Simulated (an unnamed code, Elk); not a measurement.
Core levels of Cu

```yaml
crystal:
  lattice:
    - [0.00000, 1.80750, 1.80750]
    - [1.80750, 0.00000, 1.80750]
    - [1.80750, 1.80750, 0.00000]
  atoms:
    - { symbol: Cu, position: [0.00000, 0.00000, 0.00000] }
```

The cell is COD entry 5000216, as deposited and not checked against the literature; nothing was relaxed.

All numbers below come from DFT, PBE, all-electron APW+lo, Dirac cores, scalar-relativistic bands (Elk 11.2.3 with local patches).

Settings: a Γ-centred 16×16×16 k mesh, Fermi–Dirac smearing of 0.0544 eV, R·Kmax = 8 on the mean sphere radius, lmax = 10, no spin polarisation; the unnamed code's LAPW agrees with Elk's plain run of this crystal in finding no gap (where the two part, Elk's levels and gaps are left out).

Levels are Kohn–Sham eigenvalues in eV below the Fermi level. Cores are solved by the Dirac equation on point nuclei, without Breit or QED terms; the bands are scalar-relativistic. These are initial-state values: measured binding energies are usually larger (except deep s levels of the heaviest atoms), while splittings and shifts carry over better.

Cu (sphere radius 2.22 bohr, 27.88 e inside): 1s 8846.9, 2s 1060.36, 2p1/2 928.61, 2p3/2 908.12, 3s 112.53

**Question.** What are the spin–orbit splittings of the core shells of Cu?

**Answer.** 2p 20.5 eV.

Shifts from these values (positive: deeper below the Fermi level) under changes of the run:

```csv
change,Cu 1s (eV),Cu 3s (eV)
volume scaled by 0.95,+0.11,+0.14
functional LDA,-18.04,-0.85
volume scaled by 1.05,-0.10,-0.12
functional PBEsol,-8.19,-0.33
volume scaled by 0.94,+0.13,+0.17
volume scaled by 0.98,+0.04,+0.05
volume scaled by 1.01,-0.02,-0.03
volume scaled by 1.04,-0.08,-0.10
volume scaled by 0.96,+0.09,+0.11
volume scaled by 0.99,+0.02,+0.03
volume scaled by 1.02,-0.04,-0.05
volume scaled by 1.06,-0.12,-0.15
```

Wall-clock times: unnamed code, 33 s, on one thread of Arm Neoverse V2 or Intel Xeon Platinum 8259CL (Skylake/Cascade Lake), where recorded. Each time covers all that its run computed. Some hosts were shared, so the times are rough. The unnamed code was a development build.
